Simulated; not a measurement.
The system is Pb.

```
CELL_PARAMETERS angstrom
0.00000 3.43900 3.43900
3.43900 0.00000 3.43900
3.43900 3.43900 0.00000
ATOMIC_POSITIONS crystal
Pb 0.25000 0.25000 0.25000
Pb 0.00000 0.00000 0.00000
```

This isn't the form of Pb at room conditions, which is fcc.

Base run:

| Quantity | Value |
| --- | --- |
| Program | unnamed code |
| Functional | LDA |
| Potentials or basis | all-electron LAPW, scalar-relativistic |
| Cutoff | 231 eV (chosen from the basis error) |
| Basis error allowed | 0.001 eV/atom |
| k mesh | 7 × 7 × 7 |
| Occupations | fermi-dirac, width 0.05 eV |
| Spin | no spin polarisation |

Its results: pressure -0.7 GPa.

Problem. The run is repeated on the same cell with these changes: functional from LDA to r2SCAN. What comes out?

Solution. Pressure 1.1 GPa.

Wall times with 2 atoms in the input: LDA band structure, 26 s; r2SCAN band structure, 31 s. They ran on one thread of Arm Neoverse V1. Each time covers all that its run computed. The hosts were shared, and the program was a development build.
